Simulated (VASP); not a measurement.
# YC2 (I4/mmm) in VASP: further runs, part 2 of 2

VASP 6.6.1. Earlier steps stand in the parts before.

**3. Single point, PBE**

Contents of run.py:

```python
from ase.calculators.vasp import Vasp
from ase.dft.bandgap import bandgap
from ase.io import read

atoms = read('YC2.cif', primitive_cell=True, subtrans_included=False)
calc = Vasp(
    directory='calc',
    xc='pbe',
    pp='PBE',
    setups='recommended',
    prec='Accurate',
    encut=520,
    ediff=1e-06,
    ismear=0,
    sigma=0.1,
    lreal=False,
    lasph=True,
    nelm=80,
    algo='Normal',
    isif=2,
    lwave=False,
    lcharg=True,
    lelf=True,
    lvhar=True,
    kpts=[10, 10, 10],
    gamma=True,
    nbands=16,
)
atoms.calc = calc

print('energy (eV):', atoms.get_potential_energy())
print('free energy (eV):', atoms.get_potential_energy(force_consistent=True))
print('forces (eV/A):')
print(atoms.get_forces())
print('stress (eV/A^3, Voigt):', atoms.get_stress())
print('Fermi level (eV):', calc.get_fermi_level())
gap, top, bottom = bandgap(calc)
print('band gap (eV):', gap, 'from (spin, k, band)', top, 'to', bottom)
```

Contents of YC2.cif:

```cif
data_YC2
_cell_length_a 3.67710000
_cell_length_b 3.67710000
_cell_length_c 6.18820000
_cell_angle_alpha 90.00000000
_cell_angle_beta 90.00000000
_cell_angle_gamma 90.00000000
_space_group_name_H-M_alt 'I4/mmm'
_space_group_name_Hall '-I 4 2'
_space_group_IT_number 139
loop_
_space_group_symop_operation_xyz
'x,y,z'
'-x,-y,-z'
'-y,x,z'
'y,-x,-z'
'-x,-y,z'
'x,y,-z'
'y,-x,z'
'-y,x,-z'
'x,-y,-z'
'-x,y,z'
'-y,-x,-z'
'y,x,z'
'-x,y,-z'
'x,-y,z'
'y,x,-z'
'-y,-x,z'
'x+1/2,y+1/2,z+1/2'
'-x+1/2,-y+1/2,-z+1/2'
'-y+1/2,x+1/2,z+1/2'
'y+1/2,-x+1/2,-z+1/2'
'-x+1/2,-y+1/2,z+1/2'
'x+1/2,y+1/2,-z+1/2'
'y+1/2,-x+1/2,z+1/2'
'-y+1/2,x+1/2,-z+1/2'
'x+1/2,-y+1/2,-z+1/2'
'-x+1/2,y+1/2,z+1/2'
'-y+1/2,-x+1/2,-z+1/2'
'y+1/2,x+1/2,z+1/2'
'-x+1/2,y+1/2,-z+1/2'
'x+1/2,-y+1/2,z+1/2'
'y+1/2,x+1/2,-z+1/2'
'-y+1/2,-x+1/2,z+1/2'
loop_
_atom_site_label
_atom_site_type_symbol
_atom_site_symmetry_multiplicity
_atom_site_Wyckoff_symbol
_atom_site_fract_x
_atom_site_fract_y
_atom_site_fract_z
_atom_site_occupancy
Y1 Y 2 a 0.0000000000 0.0000000000 0.0000000000 1
C1 C 4 e 0.5000000000 0.5000000000 0.1049000000 1
```

Potentials or basis: VASP PAW PBE potentials, release 64 (Y_sv, C).

The run is started by

```console
python run.py
```

Wall time 40 s (1 thread of AMD EPYC 9R45 (Zen 5), shared host); peak memory 0.2 GiB.

Results (log left out):

```yaml
Free_energy: -25.5190 eV
Pressure: 0.4 GPa
Largest_force: 0.196 eV/Å
Band_gap_on_the_k_mesh: none (metal or under the smearing width)
```

Forces on the atoms (eV/Å):
```
Y    0.000  0.000  0.000
C    0.000  0.000  0.196
C    0.000  0.000 -0.196
```

Stress tensor (GPa, compression positive):
```
-0.05  0.00  0.00
 0.00 -0.05  0.00
 0.00  0.00  1.31
```

Levels at points of the mesh, in eV from the Fermi level:
```tsv
k point	band 8	band 9	band 10	band 11	band 12	band 13
(0.00, 0.00, 0.00)	-3.28	-3.28	-0.50	-0.50	0.47	2.47
(0.50, 0.00, 0.00)	-4.88	-3.19	1.97	2.96	3.28	3.61
(0.50, 0.50, 0.00)	-4.00	-3.82	-2.80	2.60	4.11	5.17
(0.50, 0.50, 0.50)	-3.97	-2.78	-0.81	3.57	3.97	3.97
```

**4. Relaxation of the atoms, RPBE (atoms moved at random, drawn with an rms of 0.1 Å)**

Contents of INCAR:

```
  ALGO = Normal
  EDIFF = 1E-7
  EDIFFG = -0.01
  ENCUT = 520
  GGA = RP
  IBRION = 2
  ISIF = 2
  ISMEAR = 0
  LASPH = T
  LCHARG = F
  LREAL = F
  LWAVE = F
  NELM = 80
  NSW = 60
  PREC = Accurate
  SIGMA = 0.01
```

Contents of KPOINTS:

```
k-points
0
Gamma
  10 10 10
```

Contents of POSCAR:

```
YC2
1.0
   -1.8385500000      1.8385500000      3.0941000000
    1.8385500000     -1.8385500000      3.0941000000
    1.8385500000      1.8385500000     -3.0941000000
Y C
1 2
Selective dynamics
Direct
    0.0091950000     -0.0189360000     -0.0230450000  F F F
    0.6112720000      0.6284020000      0.0127900000  T T T
    0.3886970000      0.4114480000     -0.0257610000  T T T
```

Potentials or basis: VASP PAW PBE potentials, release 54 (Y_sv, C).

The run is started by

```console
cat potpaw_PBE.54/Y_sv/POTCAR potpaw_PBE.54/C/POTCAR > POTCAR
mpirun -np 1 vasp_std > vasp.out
```

It took 20 min on 1 thread of AMD EPYC 9R45 (Zen 5), shared host; peak memory 0.45 GiB.

The run converged. Its results:

| Quantity | Value |
| --- | --- |
| Free energy | -24.3132 eV |
| Energy gained by relaxing | 73.4 meV/atom |
| Ionic steps | 15 |
| Pressure after relaxing | 2.8 GPa |
| Band gap on the k mesh | none (metal or under the smearing width) |

Stress tensor (GPa, compression positive):
```
 2.53  0.00  0.00
 0.00  2.53 -0.01
 0.00 -0.01  3.44
```

Step by step:
```tsv
step	energy change (eV)	largest force (eV/Å)	pressure (GPa)
1	0.0000	4.5537	9.47
2	1.8238	8.5211	-4.79
3	-0.1282	1.1253	2.65
4	-0.1314	0.9969	3.33
5	-0.1315	0.9992	3.47
6	-0.1632	0.8412	3.20
7	-0.2034	0.5965	2.26
8	-0.1423	3.1534	7.06
9	-0.2074	0.3438	3.11
10	-0.2143	0.2380	2.96
11	-0.2197	0.1525	2.67
12	-0.2139	0.8793	3.97
13	-0.2199	0.0579	2.85
14	-0.2200	0.0405	2.84
15	-0.2201	0.0068	2.83
```

Final structure:
```cif
data_structure
_symmetry_space_group_name_H-M 'P 1'
_symmetry_Int_Tables_number 1
_cell_length_a 4.0415
_cell_length_b 4.0415
_cell_length_c 4.0415
_cell_angle_alpha 125.881
_cell_angle_beta 125.881
_cell_angle_gamma 80.083
_cell_volume 41.84
loop_
_atom_site_label
_atom_site_type_symbol
_atom_site_fract_x
_atom_site_fract_y
_atom_site_fract_z
_atom_site_occupancy
Y1 Y 0.00920 0.98106 0.97695 1
C1 C 0.61451 0.58647 0.97689 1
C2 C 0.40382 0.37555 0.97723 1
```

Levels at points of the mesh, in eV from the Fermi level:
```tsv
k point	band 5	band 6	band 7	band 8	band 9	band 10	band 11	band 12	band 13
(0.00, 0.00, 0.00)	-15.62	-5.75	-4.94	-3.25	-3.25	-0.51	-0.51	0.53	2.53
(0.50, 0.00, 0.00)	-14.71	-7.61	-5.43	-4.85	-3.19	1.96	2.93	3.30	3.64
(0.00, 0.50, 0.00)	-14.71	-7.61	-5.43	-4.85	-3.19	1.96	2.93	3.30	3.64
(0.00, 0.50, 0.50)	-14.71	-7.61	-5.43	-4.85	-3.18	1.95	2.93	3.30	3.64
(0.50, 0.00, 0.50)	-14.71	-7.61	-5.43	-4.85	-3.19	1.96	2.93	3.30	3.64
(0.50, 0.50, 0.00)	-15.23	-5.75	-5.10	-4.00	-3.78	-2.80	2.62	4.13	5.19
(0.00, 0.00, 0.50)	-15.23	-5.75	-5.10	-4.00	-3.78	-2.80	2.62	4.13	5.19
(0.50, 0.50, 0.50)	-15.26	-7.27	-3.95	-3.95	-2.78	-0.75	3.58	3.97	3.97
```

Caveat: the standard files for N, O and F lose accuracy on very short bonds; the PAW data sets were made with another functional, which shifts forces and pressure a little.

**5. Single point, PBE**

Contents of INCAR:

```
PREC = Accurate
ENCUT = 500
EDIFF = 1E-7
ISMEAR = 0
SIGMA = 0.02
LREAL = False
LASPH = True
NELM = 80
ALGO = Fast
ISIF = 2
LWAVE = False
LCHARG = True
GGA = PE
LELF = True
LVHAR = True
```

Contents of KPOINTS:

```
regular mesh
0
Gamma
  5 5 5
```

Contents of POSCAR:

```
YC2
1.0
   -1.8385500000      1.8385500000      3.0941000000
    1.8385500000     -1.8385500000      3.0941000000
    1.8385500000      1.8385500000     -3.0941000000
Y C
1 2
Direct
    0.0000000000      0.0000000000      0.0000000000
    0.6049000000      0.6049000000      0.0000000000
    0.3951000000      0.3951000000      0.0000000000
```

Potentials or basis: VASP PAW PBE potentials, release 64 (Y_sv_GW, C_GW).

The run is started by

```console
cat potpaw_PBE.64/Y_sv_GW/POTCAR potpaw_PBE.64/C_GW/POTCAR > POTCAR
mpirun -np 1 vasp_std > vasp.out
```

Wall time 18 s (1 thread of AMD EPYC 7R13 (Zen 3), shared host); peak memory 0.14 GiB.

It converged, with:

```
Free energy            : -27.6880 eV
Pressure               : -0.1 GPa
Largest force          : 0.187 eV/Å
Band gap on the k mesh : none (metal or under the smearing width)
```

Forces in eV/Å, atoms in the order of the input:
```
Y    0.000  0.000  0.000
C    0.000  0.000  0.187
C    0.000  0.000 -0.187
```

Stress tensor (GPa, compression positive):
```
-0.32  0.00  0.00
 0.00 -0.32  0.00
 0.00  0.00  0.27
```

Levels at points of the mesh, in eV from the Fermi level:
| k point | band 6 | band 7 | band 8 | band 9 | band 10 | band 11 | band 12 | band 13 |
| --- | --- | --- | --- | --- | --- | --- | --- | --- |
| (0.00, 0.00, 0.00) | -5.83 | -4.91 | -3.35 | -3.35 | -0.57 | -0.57 | 0.40 | 2.41 |

Caveat: the k mesh is coarse (spacing up to 0.48 Å⁻¹), so the values aren't converged; the cutoff is under 1.25 times the usual one of these potentials, so pressure, stress and relaxed cells hold a basis-set (Pulay) error.

**6. Summary**

```tsv
task	level	potentials or basis	cell	k mesh	cutoff (eV)	smearing	atoms held fixed (from 0)	mesh quality	gap on the mesh (eV)	pressure (GPa)	largest force (eV/Å)
single point	PBE	VASP PAW PBE potentials, release 64 (Y_sv, C)	as given	10 × 10 × 10	520	gaussian 0.1 eV	-	not flagged	none	0.4	0.20
relaxation of the atoms	RPBE	VASP PAW PBE potentials, release 54 (Y_sv, C)	atoms relaxed from: atoms moved at random, drawn with an rms of 0.1 Å	10 × 10 × 10	520	gaussian 0.01 eV	[0]	not flagged	none	2.8	-
single point	PBE	VASP PAW PBE potentials, release 64 (Y_sv_GW, C_GW)	as given	5 × 5 × 5	500	gaussian 0.02 eV	-	coarse	none	-0.1	0.19
```

Alike in all rows: no spin polarisation.

Caveats: some runs use coarse meshes; the standard files for N, O and F lose accuracy on very short bonds (some runs); the PAW data sets were made with another functional, which shifts forces and pressure a little (some runs); the cutoff is under 1.25 times the usual one of these potentials, so pressure, stress and relaxed cells hold a basis-set (Pulay) error (some runs).

Total energies depend on the potentials used, so only differences within one code and one set of settings carry meaning.
